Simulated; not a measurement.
Space group P4/mmm (No. 123). a = 3.142 Å, b = 3.142 Å, c = 4.453 Å, α = 90.00°, β = 90.00°, γ = 90.00°
| atom | site | symmetry | x | y | z |
| --- | --- | --- | --- | --- | --- |
| Ta | 1a | 4/mmm | 0.0000 | 0.0000 | 0.0000 |
| Ta | 1d | 4/mmm | 0.5000 | 0.5000 | 0.5000 |
| C | 1b | 4/mmm | 0.0000 | 0.0000 | 0.5000 |
| N | 1c | 4/mmm | 0.5000 | 0.5000 | 0.0000 |

Equation of state of this Ta2CN structure (not necessarily the ground state), with shape and atoms relaxed at each volume where symmetry leaves them free. It has no gap at any of these volumes. These are results of DFT PBE, scalar-relativistic, plane waves, PAW, not measurements.

Plane waves to 420 eV, a k mesh through Γ of 14×14×10 on the computed 4-atom cell and Gaussian smearing (0.10 eV); no spin polarisation.

```tsv
V (Å³/atom)	E − E(largest V) (meV/atom)	P (GPa)
9.668	106.99	54.97
9.998	12.13	37.75
10.327	-50.00	23.10
10.657	-84.30	10.62
10.987	-94.85	-0.02
11.316	-85.19	-9.08
11.646	-58.31	-16.81
12.085	0.00	-25.36
```

Question: Fit a third-order Birch–Murnaghan equation to E(V).

Answer: V0 = 10.99 Å³/atom, B0 = 327 GPa, B0' = 4.3.

Spin-orbit coupling is left out, which matters for the bands of heavy elements. Spin polarisation was left out, and a magnetic state may lie lower.

Cost: 8 runs of about 3.5 core-minutes in all, on Intel Xeon Platinum 8259CL (Skylake/Cascade Lake) (shared hosts).